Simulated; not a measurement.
## Structures of TaMo: which is lowest?

Plane-wave DFT with scalar-relativistic PAW potentials, cutoff 420 eV, Γ-centred meshes chosen by cell and gap, Gaussian smearing with energies taken to zero width. Every cell was relaxed (cell and atoms) in a run of its own, within the symmetry of its start. Functional: PBE.

Relaxed structures (starts from databases or built by putting these elements on another compound's sites):
A. Pm-3m, 2 atoms in the computed cell, a = 3.229 Å; sites (symmetry × multiplicity) Ta m-3m × 1, Mo m-3m × 1; start: built
B. Cmmm, 2 atoms in the computed cell, a = 3.236 Å, b = 4.659 Å, c = 4.482 Å; sites (symmetry × multiplicity) Ta mmm × 2, Mo mmm × 2; start: database

Question: Rank them by energy. Could pressure change the order?

Answer:
```tsv
structure	group	E − E(lowest) (meV/atom)	V (Å³/atom)	gap on mesh (eV)
A	Pm-3m	0.0	16.83	0.00
B	Cmmm	89	16.89	0.00
```

A is lowest, 89 meV/atom under B. The lowest is also the densest of these, so pressure wouldn't bring one of the others in at first order. Other structures may lie lower than all of these, and vibrations aren't counted.

Spin-orbit coupling is left out, which matters for the bands of heavy elements.

Of two timed runs behind this (PBE cell relaxation; inputs of 2 atoms), the shorter took 8.6 s of wall time and the longer 52 s, on one thread (processor not recorded). The program was a development build.
